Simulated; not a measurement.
## Pressure against volume: TiFe

```cif
data_structure
_symmetry_space_group_name_H-M 'Pm-3m'
_symmetry_Int_Tables_number 221
_cell_length_a 2.9760
_cell_length_b 2.9760
_cell_length_c 2.9760
_cell_angle_alpha 90.000
_cell_angle_beta 90.000
_cell_angle_gamma 90.000
_cell_volume 26.36
loop_
_atom_site_label
_atom_site_type_symbol
_atom_site_symmetry_multiplicity
_atom_site_Wyckoff_symbol
_atom_site_fract_x
_atom_site_fract_y
_atom_site_fract_z
_atom_site_occupancy
Ti1 Ti 1 b 0.50000 0.50000 0.50000 1
Fe1 Fe 1 a 0.00000 0.00000 0.00000 1
```

The runs use the primitive cell with vectors (2.976, 0.000, 0.000), (0.000, 2.976, 0.000), (0.000, 0.000, 2.976) Å, to which the k mesh refers.

The cell comes from COD entry 1522778, which wasn't checked; take it as a given geometry.

Levels of theory: DFT, PBE, all-electron LAPW, scalar-relativistic; DFT, PBE, PAW with the program's default frozen-core files, scalar-relativistic.

For LAPW: a Γ-centred 11×11×11 k mesh, Fermi–Dirac smearing of 0.05 eV, basis error target 1 meV/atom, spin-polarised from start moments Fe2 3 μB (the moments died away, and the run ended non-magnetic). PAW takes a cutoff of 420 eV at this cell. The runs share mesh, smearing and spin set-up. Plane-wave (PAW) pressures include the program's estimate of the Pulay term.

The cell above is scaled evenly, with fractional coordinates and shape held.

```json
{"V/V(cell)": "0.9500", "V (Å³/atom)": "12.520", "P, LAPW (GPa)": "5.97", "P, PAW (GPa)": "6.04"}
{"V/V(cell)": "0.9750", "V (Å³/atom)": "12.849", "P, LAPW (GPa)": "0.61", "P, PAW (GPa)": "0.68"}
{"V/V(cell)": "1.0000", "V (Å³/atom)": "13.179", "P, LAPW (GPa)": "-4.10", "P, PAW (GPa)": "-4.03"}
{"V/V(cell)": "1.0250", "V (Å³/atom)": "13.508", "P, LAPW (GPa)": "-8.22", "P, PAW (GPa)": "-8.16"}
{"V/V(cell)": "1.0500", "V (Å³/atom)": "13.838", "P, LAPW (GPa)": "-11.83", "P, PAW (GPa)": "-11.78"}
```

**Question.** What do Birch–Murnaghan fits to the pressures give?

**Answer.** LAPW: V0 = 12.89 Å³/atom, B0 = 193 GPa, B0′ = 4.2; PAW: V0 = 12.89 Å³/atom, B0 = 193 GPa, B0′ = 4.2.

PAW's V0 lies 0.04 % from the all-electron value and its B0 -0.1 %. Symmetry fixes shape and coordinates here, so this is the relaxed modulus.

Run times: 10 timed runs behind this (inputs of 2 atoms) took 8.1 to 48 s of wall time each (median 28 s), on one thread of Arm Neoverse V1. Launch command: `dft run input.yaml --threads 1 --pin off --max-ram 3072MiB --backend cpu --events-out ev --progress --plain --runs-dir out`. The hosts were shared, and the program was a development build.
